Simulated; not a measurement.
## MnRh: the effect of functional

MnRh:

```
CELL_PARAMETERS angstrom
3.02357 0.00000 0.00000
0.00000 3.02357 0.00000
0.00000 0.00000 3.02357
ATOMIC_POSITIONS crystal
Rh 0.50000 0.50000 0.50000
Mn 0.00000 0.00000 0.00000
```

The cell isn't the ideal one: volume scaled by 0.98.

Alike in all runs:

| Property | Result |
| --- | --- |
| Program | unnamed code |
| Task | single point |
| Potentials or basis | built-in PAW |
| k mesh | 9 × 9 × 9 |
| Occupations | fermi-dirac, width 0.05 eV |
| Spin | collinear spin, ferromagnetic start |
| Starting moments | [0.6, 4.0] μB |

```csv
functional,cutoff,pressure (GPa),moment (μB)
LDA,420 eV (not typed: the program's choice for these potentials),-13.4,4.05
PBEsol,420 eV (not typed: the program's choice for these potentials),-6.9,4.06
r2SCAN,500 eV (not typed: the program's choice for these potentials),?,?
```

Q: What does the run with functional r2SCAN give?

A: Pressure -0.3 GPa; moment 4.11 μB.

Caveats: the PAW data sets come from PBE, with cores solved anew for the run's functional, which leaves a small shift of forces and pressure; the magnetic or orbital state may not be the lowest (some runs).

Wall times with 2 atoms in the input: PBEsol single point, 4.1 s; LDA single point, 4.8 s; r2SCAN single point, 11 s. They ran on one thread of Intel Xeon at 2.3 GHz. Each time covers all that its run computed. The hosts were shared with other jobs. The program was a development build.
